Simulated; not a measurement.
**TmZn: single point with PBE**

TmZn:

```xyz
2
Lattice="3.5140 0.0000 0.0000 0.0000 3.5140 0.0000 0.0000 0.0000 3.5140" Properties=species:S:1:pos:R:3 pbc="T T T"
Tm    0.0068   -0.0143   -0.0371
Zn    1.7402    1.7967    1.7457
```

The cell isn't the ideal one: atoms moved at random, drawn with an rms of 0.05 Å.

```json
{
 "Program": "unnamed code",
 "Task": "single point",
 "Functional": "PBE",
 "Potentials or basis": "built-in PAW",
 "Cutoff": "420 eV (not typed: the program's choice for these potentials)",
 "k mesh": "8 × 8 × 8",
 "Occupations": "fermi-dirac, width 0.05 eV",
 "Spin": "collinear spin, ferromagnetic start",
 "Starting moments": "[2.0, 0.0] μB"
}
```

| Item | Value |
| --- | --- |
| Pressure | 3.3 GPa |
| Band gap on the k mesh | none (metal or under the smearing width) |
| Net moment | 1.32 μB per cell |
| Absolute moment | 1.37 μB per cell |
| Site moments | Tm +1.34; Zn -0.01 μB |

Stress tensor (GPa, compression positive):
```
 3.27 -0.05 -0.03
-0.05  3.23  0.06
-0.03  0.06  3.26
```

Levels at points of the mesh, in eV from the Fermi level:
Spin up:
| k point | band 14 | band 15 | band 16 | band 17 | band 18 | band 19 | band 20 | band 21 | band 22 | band 23 |
| --- | --- | --- | --- | --- | --- | --- | --- | --- | --- | --- |
| (0.00, 0.00, 0.00) | -1.22 | -1.22 | -1.22 | -1.20 | 0.75 | 0.75 | 5.17 | 5.18 | 5.20 | 5.96 |
| (0.00, 0.00, -0.50) | -1.60 | -1.23 | -1.20 | -1.17 | -1.13 | 1.35 | 2.24 | 2.25 | 6.14 | 7.37 |
| (0.00, -0.50, 0.00) | -1.60 | -1.23 | -1.20 | -1.17 | -1.13 | 1.35 | 2.24 | 2.24 | 6.14 | 7.38 |
| (0.00, -0.50, -0.50) | -1.27 | -1.26 | -1.22 | -1.13 | 0.04 | 0.06 | 0.57 | 4.04 | 4.05 | 7.68 |
| (-0.50, 0.00, 0.00) | -1.60 | -1.23 | -1.20 | -1.17 | -1.13 | 1.35 | 2.24 | 2.25 | 6.14 | 7.37 |
| (-0.50, 0.00, -0.50) | -1.27 | -1.26 | -1.22 | -1.13 | 0.05 | 0.06 | 0.56 | 4.04 | 4.05 | 7.61 |
| (-0.50, -0.50, 0.00) | -1.27 | -1.26 | -1.22 | -1.13 | 0.04 | 0.06 | 0.57 | 4.04 | 4.05 | 7.68 |
| (-0.50, -0.50, -0.50) | -1.57 | -1.57 | -1.55 | -1.21 | -1.21 | -1.21 | 0.26 | 5.76 | 5.77 | 5.77 |
Spin down:
```tsv
k point	band 15	band 16	band 17	band 18	band 19	band 20
(0.00, 0.00, 0.00)	-0.06	-0.06	-0.06	0.81	0.82	5.21
(0.00, 0.00, -0.50)	-0.44	-0.11	-0.03	0.02	1.43	2.30
(0.00, -0.50, 0.00)	-0.44	-0.11	-0.03	0.02	1.42	2.30
(0.00, -0.50, -0.50)	-0.43	-0.31	0.03	0.38	0.40	0.64
(-0.50, 0.00, 0.00)	-0.44	-0.11	-0.03	0.02	1.43	2.30
(-0.50, 0.00, -0.50)	-0.43	-0.31	0.03	0.39	0.40	0.62
(-0.50, -0.50, 0.00)	-0.43	-0.31	0.03	0.37	0.40	0.64
(-0.50, -0.50, -0.50)	-0.52	-0.52	0.01	0.01	0.01	0.48
```

It took 2.5 min on 2 threads of Intel(R) Xeon(R) Processor @ 2.70GHz (shared host), peak memory 0.69 GiB.

Caveat: the magnetic or orbital state may not be the lowest; spin-orbit coupling is left out, which moves the levels of the heavy elements; without U or exact exchange the f levels are misplaced, which can close gaps and shift moments and volumes. The state reached can hang on the start; a lower one may exist.
